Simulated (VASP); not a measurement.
# Pr (I4/mmm) in VASP: a series of runs

One crystal, Pr, is run at these levels: PBE; tasks: single point.

Program: VASP 6.6.1. These are calculated values, not measurements. Logs are shortened: lines on timing, memory, paths and dates and some standing lists are left out, and cuts for length are marked.

### 1 Starting point

It takes space group I4/mmm (No. 139, tetragonal). The conventional cell has a = 4.389 Å, b = 4.389 Å, c = 3.772 Å, α = 90.00°, β = 90.00°, γ = 90.00°. Pr (site symmetry 4/mmm) is surrounded by 10 Pr at 3.63 to 3.77 Å.

This isn't the form of Pr at room conditions, which is double hcp.

### 2 Single point, PBE, collinear spin, ferromagnetic start

File INCAR:

```
PREC = Accurate
ENCUT = 900
EDIFF = 1E-8
ISMEAR = 0
SIGMA = 0.05
LREAL = F
LASPH = T
NELM = 100
ALGO = Normal
ISIF = 2
LWAVE = F
LCHARG = F
ISPIN = 2
MAGMOM = 2
LORBIT = 11
LMAXMIX = 6
GGA = PE
ADDGRID = F
```

File KPOINTS:

```
regular mesh
0
Gamma
  11 11 11
```

File POSCAR:

```
Pr
1.0
   -2.1944725387      2.1944725387      1.8859478524
    2.1944725387     -2.1944725387      1.8859478524
    2.1944725387      2.1944725387     -1.8859478524
Pr
1
Direct
    0.0000000000      0.0000000000      0.0000000000
```

Potentials or basis: VASP PAW PBE potentials, release 64 (Pr).

Launch:

```bash
> cat potpaw_PBE.64/Pr/POTCAR > POTCAR
> mpirun -np 1 vasp_std > vasp.out
```

OUTCAR:

```text
PREC = Accurate
   ENCUT = 900
   EDIFF = 1E-8
   ISMEAR = 0
   LREAL = F
   LASPH = T
   NELM = 100
   ISIF = 2
   ISPIN = 2
   LORBIT = 11
   GGA = PE

 ion  position               nearest neighbor table
   1  0.000  0.000  0.000-

  LATTYP: Found a body centered tetragonal cell.
 ALAT       =     4.3889450774
 C/A-ratio  =     0.8594082720

  Lattice vectors:

 A1 = (  -2.1944725387,   2.1944725387,   1.8859478524)
 A2 = (   2.1944725387,  -2.1944725387,   1.8859478524)
 A3 = (   2.1944725387,   2.1944725387,  -1.8859478524)

Analysis of symmetry for initial positions (statically):
=====================================================================
 Subroutine PRICEL returns:
 Original cell was already a primitive cell.

 Routine SETGRP: Setting up the symmetry group for a
 body centered tetragonal supercell.

 Subroutine GETGRP returns: Found 16 space group operations
 (whereof 16 operations were pure point group operations)
 out of a pool of 16 trial point group operations.

The static configuration has the point symmetry D_4h.

Analysis of symmetry for dynamics (positions and initial velocities):
=====================================================================
 Subroutine PRICEL returns:
 Original cell was already a primitive cell.

 Routine SETGRP: Setting up the symmetry group for a
 body centered tetragonal supercell.

 Subroutine GETGRP returns: Found 16 space group operations
 (whereof 16 operations were pure point group operations)
 out of a pool of 16 trial point group operations.

The dynamic configuration has the point symmetry D_4h.

Analysis of structural, dynamic, and magnetic symmetry:
=====================================================================
 Subroutine PRICEL returns:
 Original cell was already a primitive cell.

 Routine SETGRP: Setting up the symmetry group for a
 body centered tetragonal supercell.

 Subroutine GETGRP returns: Found 16 space group operations
 (whereof 16 operations were pure point group operations)
 out of a pool of 16 trial point group operations.

The overall configuration has the point symmetry D_4h.

 Subroutine INISYM returns: Found 16 space group operations
 (whereof 16 operations are pure point group operations),
 and found     1 'primitive' translations

----------------------------------------------------------------------------------------

                                     Primitive cell

  volume of cell :      36.3287

  direct lattice vectors                    reciprocal lattice vectors
    -2.194472539  2.194472539  1.885947852     0.000000000  0.227845184  0.265118677
[... 123 lines left out ...]

 Free energy of the ion-electron system (eV)
  ---------------------------------------------------
  ext. energy  EPLUGINS =         0.00000000
  ---------------------------------------------------
  free energy    TOTEN  =        -5.37077462 eV

  energy without entropy =       -5.36119934  energy(sigma->0) =       -5.36598698

 E-fermi :   5.6771     XC(G=0):  -9.6963

 val. band max:        5.6758782117   @ k =   0.1818   0.0909   0.0909
 cond. band min:       5.6780968843   @ k =  -0.1818   0.1818   0.0000
 fundamental gap:      0.0022186726
 Fermi energy:         5.6770682900

 spin component 1

 k-point     1 :       0.0000    0.0000    0.0000
  band No.  band energies     occupation
      1     -30.4604      1.00000
      2     -11.9536      1.00000
      3     -11.9536      1.00000
      4     -11.8125      1.00000
      5       1.7915      1.00000
      6       5.2620      1.00000
      7       5.2620      1.00000
      8       5.7781      0.00214
      9       5.7781      0.00214
     10       5.8951      0.00000
     11       6.2805      0.00000
[... 310 lines left out ...]
  band No.  band energies     occupation
      1     -30.4235      1.00000
      2     -12.2997      1.00000
      3     -11.9378      1.00000
      4     -11.8885      1.00000
      5       2.5847      1.00000
      6       5.1878      1.00000
      7       5.2470      1.00000
      8       5.6781      0.48840
      9       5.7939      0.00048
     10       5.9312      0.00000
     11       6.1402      0.00000

 [... further k-points ...]

 spin component 2

 k-point     1 :       0.0000    0.0000    0.0000
  band No.  band energies     occupation
      1     -29.3077      1.00000
      2     -11.0289      1.00000
      3     -11.0289      1.00000
      4     -10.8336      1.00000
      5       2.5797      1.00000
      6       7.0155      0.00000
      7       7.0444      0.00000
      8       7.1786      0.00000
      9       7.1786      0.00000
     10       7.4896      0.00000
     11       7.6110      0.00000
[... 310 lines left out ...]
  band No.  band energies     occupation
      1     -29.2689      1.00000
      2     -11.3869      1.00000
      3     -11.0125      1.00000
      4     -10.9128      1.00000
      5       3.3899      1.00000
      6       6.7172      0.00000
      7       7.0600      0.00000
      8       7.2222      0.00000
      9       7.2725      0.00000
     10       7.2891      0.00000
     11       7.5791      0.00000

 [... further k-points ...]

------------------------ aborting loop because EDIFF is reached ----------------------------------------

  FORCE on cell =-STRESS in cart. coord.  units (eV):
  Direction    XX          YY          ZZ          XY          YZ          ZX
  --------------------------------------------------------------------------------------
  -------------------------------------------------------------------------------------
  Total       -0.4168231     -0.4168231     -0.2601421      0.0000000      0.0000000      0.0000000
  in kB      -18.3828307    -18.3828307    -11.4728492      0.0000000      0.0000000      0.0000000
  external PRESSURE =     -16.0795035 kB  Pullay stress =       0.0000000 kB

 VOLUME and BASIS-vectors are now :
 -----------------------------------------------------------------------------
  energy-cutoff  :      900.00
  volume of cell :       36.33
      direct lattice vectors                 reciprocal lattice vectors
    -2.194472539  2.194472539  1.885947852     0.000000000  0.227845184  0.265118677
     2.194472539 -2.194472539  1.885947852     0.227845184  0.000000000  0.265118677
     2.194472539  2.194472539 -1.885947852     0.227845184  0.227845184  0.000000000

 POSITION                                       TOTAL-FORCE (eV/Angst)
 -----------------------------------------------------------------------------------
      0.00000      0.00000      0.00000         0.000000     -0.000000      0.000000
 -----------------------------------------------------------------------------------
    total drift:                               -0.000000      0.000000      0.000000

  FREE ENERGIE OF THE ION-ELECTRON SYSTEM (eV)
  ---------------------------------------------------
  free  energy   TOTEN  =        -5.3707746184 eV

  energy  without entropy=       -5.3611993367  energy(sigma->0) =       -5.36598698

 total charge

# of ion       s       p       d       f       tot
--------------------------------------------------
    1        2.001   5.283   0.547   2.183  10.013

 magnetization (x)

# of ion       s       p       d       f       tot
--------------------------------------------------
    1       -0.010  -0.018   0.188   2.147   2.306
```

OSZICAR:

```text
N       E                     dE             d eps       ncg     rms          rms(c)
DAV:   1     0.134469051818E+03    0.13447E+03   -0.69893E+03  5544   0.351E+03
DAV:   2     0.550421716340E+01   -0.12896E+03   -0.12752E+03  7974   0.307E+02
DAV:   3    -0.700209807752E+01   -0.12506E+02   -0.12127E+02  8520   0.157E+02
[... 30 lines left out ...]
DAV:  34    -0.537077443678E+01   -0.34218E-07   -0.18636E-06 10880   0.154E-02    0.148E-03
DAV:  35    -0.537077454098E+01   -0.10420E-06   -0.48075E-07  7829   0.234E-03    0.108E-03
DAV:  36    -0.537077457906E+01   -0.38085E-07   -0.28208E-07  5600   0.249E-03    0.757E-04
DAV:  37    -0.537077459128E+01   -0.12218E-07   -0.22072E-07  8247   0.380E-03    0.242E-04
DAV:  38    -0.537077461027E+01   -0.18988E-07   -0.13299E-07  7216   0.171E-03    0.303E-04
DAV:  39    -0.537077461837E+01   -0.80952E-08   -0.59365E-08  5019   0.824E-04
   1 F= -.53707746E+01 E0= -.53659870E+01  d E =-.957528E-02  mag=     2.9654
```

stdout:

```text
POSCAR found type information on POSCAR Pr
 POSCAR found :  1 types and       1 ions
 scaLAPACK will be used
 LDA part: xc-table for (Slater+PW92), standard interpolation
 POSCAR, INCAR and KPOINTS ok, starting setup
 FFT: planning ... GRIDC
 FFT: planning ... GRID_SOFT
 FFT: planning ... GRID
 WAVECAR not read
 entering main loop
```

It took 13 min on 1 thread of Intel Xeon Platinum 8259CL at 2.50GHz (Skylake/Cascade Lake), shared host; peak memory 0.41 GiB.

What came out:

- Free energy: -5.3708 eV
- Pressure: -1.6 GPa
- Band gap on the k mesh: none (metal or under the smearing width)
- Net moment: 2.97 μB per cell
- Site moments: Pr +2.31 μB
- Valence electrons inside the program's atomic spheres: Pr 10.01

Stress tensor (GPa, compression positive):
```
-1.84  0.00  0.00
 0.00 -1.84  0.00
 0.00  0.00 -1.15
```

Levels at points of the mesh, in eV from the Fermi level:
Spin up:
| k point | band 4 | band 5 | band 6 | band 7 | band 8 | band 9 | band 10 | band 11 |
| --- | --- | --- | --- | --- | --- | --- | --- | --- |
| (0.00, 0.00, 0.00) | -17.49 | -3.89 | -0.42 | -0.42 | 0.10 | 0.10 | 0.22 | 0.60 |
Spin down:
```tsv
k point	band 1	band 2	band 3	band 4	band 5	band 6	band 7	band 8	band 9	band 10
(0.00, 0.00, 0.00)	-34.98	-16.71	-16.71	-16.51	-3.10	1.34	1.37	1.50	1.50	1.81
```

Caveat: the magnetic or orbital state may not be the lowest; spin-orbit coupling is left out, which moves the levels of the heavy elements.

### 3 Single point, PBE, collinear spin, ferromagnetic start

Changes to INCAR since step 2:

```diff
@@ -1,6 +1,6 @@
 PREC = Accurate
-ENCUT = 900
-EDIFF = 1E-8
+ENCUT = 220
+EDIFF = 1E-6
 ISMEAR = 0
-SIGMA = 0.05
+SIGMA = 0.15
 LREAL = F
```

File KPOINTS:

```
regular mesh
0
Gamma
  2 2 2
```

POSCAR is that of step 2.

Potentials or basis: VASP PAW PBE potentials, release 64 (Pr).

Launch:

```bash
> cat potpaw_PBE.64/Pr/POTCAR > POTCAR
> mpirun -np 1 vasp_std > vasp.out
```

Wall time 48 s (1 thread of Intel Xeon Platinum 8259CL at 2.50GHz (Skylake/Cascade Lake), shared host); peak memory 0.12 GiB.

The run converged, but a check on its numbers failed (symmetry, net force, bounds or a known fault of this set-up), so they aren't taken as properties of the crystal.

Caveat: the k mesh is coarse (spacing up to 1.10 Å⁻¹), so the values aren't converged; the cutoff lies under the usual one of these potentials, so the numbers hold a large basis-set error; the magnetic or orbital state may not be the lowest; the pressure on the cell as given is tens of GPa; spin-orbit coupling is left out, which moves the levels of the heavy elements.

### 4 Single point, PBE, collinear spin, ferromagnetic start

Changes to INCAR since step 3:

```diff
@@ -1,3 +1,3 @@
 PREC = Accurate
-ENCUT = 220
+ENCUT = 280
 EDIFF = 1E-6
```

KPOINTS is that of step 3.

POSCAR is that of step 3.

Potentials or basis: VASP PAW PBE potentials, release 64 (Pr).

Launch:

```bash
> cat potpaw_PBE.64/Pr/POTCAR > POTCAR
> mpirun -np 1 vasp_std > vasp.out
```

OUTCAR:

```text
PREC = Accurate
   ENCUT = 280
   EDIFF = 1E-6
   ISMEAR = 0
   LREAL = F
   LASPH = T
   NELM = 100
   ISIF = 2
   ISPIN = 2
   LORBIT = 11
   GGA = PE

 Found      4 irreducible k-points:

 Following reciprocal coordinates:
            Coordinates               Weight
  0.000000  0.000000  0.000000      1.000000
  0.500000  0.000000  0.000000      4.000000
  0.500000  0.500000  0.000000      2.000000
  0.500000  0.500000  0.500000      1.000000
   k-points           NKPTS =      4   k-points in BZ     NKDIM =      4   number of bands    NBANDS=     11
   number of dos      NEDOS =    301   number of ions     NIONS =      1
   total plane-waves  NPLWV =   8000
   dimension x,y,z NGX =    20 NGY =   20 NGZ =   20
   dimension x,y,z NGXF=    40 NGYF=   40 NGZF=   40
[... 193 lines left out ...]
  Total       -3.9631241     -3.9631241     -4.1952801      0.0000000      0.0000000      0.0000000
  in kB     -174.7826346   -174.7826346   -185.0212313      0.0000000      0.0000000      0.0000000
  external PRESSURE =    -178.1955002 kB  Pullay stress =       0.0000000 kB

 VOLUME and BASIS-vectors are now :
 -----------------------------------------------------------------------------
  energy-cutoff  :      280.00
  volume of cell :       36.33
      direct lattice vectors                 reciprocal lattice vectors
    -2.194472539  2.194472539  1.885947852     0.000000000  0.227845184  0.265118677
     2.194472539 -2.194472539  1.885947852     0.227845184  0.000000000  0.265118677
     2.194472539  2.194472539 -1.885947852     0.227845184  0.227845184  0.000000000

 POSITION                                       TOTAL-FORCE (eV/Angst)
 -----------------------------------------------------------------------------------
      0.00000      0.00000      0.00000         0.000000     -0.000000      0.000000
 -----------------------------------------------------------------------------------
    total drift:                                0.000000      0.000000      0.000000

  FREE ENERGIE OF THE ION-ELECTRON SYSTEM (eV)
  ---------------------------------------------------
  free  energy   TOTEN  =        -6.9638212676 eV

  energy  without entropy=       -6.8890499698  energy(sigma->0) =       -6.92643562

 total charge

# of ion       s       p       d       f       tot
--------------------------------------------------
    1        1.980   5.237   0.667   2.123  10.007

 magnetization (x)

# of ion       s       p       d       f       tot
--------------------------------------------------
    1       -0.016  -0.044   0.197   2.122   2.259
```

OSZICAR:

```text
N       E                     dE             d eps       ncg     rms          rms(c)
DAV:   1     0.911435091807E+02    0.91144E+02   -0.36135E+03   176   0.896E+02
DAV:   2    -0.253807062696E+01   -0.93682E+02   -0.92055E+02   240   0.240E+02
[... 18 lines left out ...]
DAV:  21    -0.696365332318E+01   -0.11287E-03   -0.57953E-04   314   0.271E-01    0.479E-02
DAV:  22    -0.696381350310E+01   -0.16018E-03   -0.46289E-05   271   0.892E-02    0.105E-02
DAV:  23    -0.696382264687E+01   -0.91438E-05   -0.37703E-06   263   0.198E-02    0.498E-03
DAV:  24    -0.696381899602E+01    0.36508E-05   -0.12879E-06   256   0.110E-02    0.317E-03
DAV:  25    -0.696382137103E+01   -0.23750E-05   -0.37279E-07   162   0.994E-03    0.113E-03
DAV:  26    -0.696382126764E+01    0.10339E-06   -0.95145E-08   178   0.505E-03
   1 F= -.69638213E+01 E0= -.69264356E+01  d E =-.747713E-01  mag=     2.7500
```

It took 52 s on 1 thread of Intel Xeon Platinum 8259CL at 2.50GHz (Skylake/Cascade Lake), shared host; peak memory 0.13 GiB.

The run converged, but a check on its numbers failed (symmetry, net force, bounds or a known fault of this set-up), so they aren't taken as properties of the crystal.

Caveat: the k mesh is coarse (spacing up to 1.10 Å⁻¹), so the values aren't converged; the cutoff lies under the usual one of these potentials, so the numbers hold a large basis-set error; the magnetic or orbital state may not be the lowest; spin-orbit coupling is left out, which moves the levels of the heavy elements.

### 5 Single point, PBE, collinear spin, ferromagnetic start

Changes to INCAR since step 4:

```diff
@@ -1,3 +1,3 @@
 PREC = Accurate
-ENCUT = 280
+ENCUT = 400
 EDIFF = 1E-6
```

KPOINTS is that of step 4.

POSCAR is that of step 4.

Launch:

```bash
> cat potpaw_PBE.64/Pr/POTCAR > POTCAR
> mpirun -np 1 vasp_std > vasp.out
```

Run time: 44 s. Hardware: 1 thread of Intel Xeon Platinum 8259CL at 2.50GHz (Skylake/Cascade Lake), shared host; peak memory 0.14 GiB.

The run converged, but some of its settings lie outside the range that counts as converged, so its numbers aren't taken as properties of the crystal.

Results:

| Item | Value |
| --- | --- |
| Free energy | -7.0390 eV |
| Pressure | -13.9 GPa |
| Band gap on the k mesh | none (metal or under the smearing width) |
| Net moment | 2.75 μB per cell |
| Site moments | Pr +2.25 μB |
| Valence electrons inside the program's atomic spheres | Pr 10.00 |

Caveat: the k mesh is coarse (spacing up to 1.10 Å⁻¹), so the values aren't converged; the cutoff is under 1.25 times the usual one of these potentials, so pressure, stress and relaxed cells hold a basis-set (Pulay) error; the magnetic or orbital state may not be the lowest; spin-orbit coupling is left out, which moves the levels of the heavy elements.

### 6 Single point, PBE, collinear spin, ferromagnetic start

Changes to INCAR since step 5:

```diff
@@ -1,3 +1,3 @@
 PREC = Accurate
-ENCUT = 400
+ENCUT = 460
 EDIFF = 1E-6
```

KPOINTS is that of step 5.

POSCAR is that of step 5.

Potentials or basis: VASP PAW PBE potentials, release 64 (Pr).

Launch:

```bash
> cat potpaw_PBE.64/Pr/POTCAR > POTCAR
> mpirun -np 1 vasp_std > vasp.out
```

Run time: 44 s. Hardware: 1 thread of Intel Xeon Platinum 8259CL at 2.50GHz (Skylake/Cascade Lake), shared host; peak memory 0.17 GiB.

These settings aren't checked as converged: the numbers below hold their error.

What came out:

```
Free energy                                           : -6.9118 eV
Pressure                                              : -13.2 GPa
Band gap on the k mesh                                : none (metal or under the smearing width)
Net moment                                            : 1.81 μB per cell
Site moments                                          : Pr +1.91 μB
Valence electrons inside the program's atomic spheres : Pr 10.01
```

Caveat: the k mesh is coarse (spacing up to 1.10 Å⁻¹), so the values aren't converged; the magnetic or orbital state may not be the lowest; spin-orbit coupling is left out, which moves the levels of the heavy elements.

### 7 For comparison

An earlier run on the cell as given: functional PBE; potentials or basis VASP PAW PBE potentials, release 64 (Pr); cutoff 520 eV; k mesh 9 × 9 × 9; occupations fermi-dirac, width 0.05 eV; collinear spin, ferromagnetic start; starting moments [2.0] μB.

* Pressure: -1.7 GPa
* Band gap on the k mesh: none (metal or under the smearing width)
* Net moment: 2.92 μB per cell
* Site moments: Pr +2.29 μB
* Valence electrons inside the program's atomic spheres: Pr 10.01
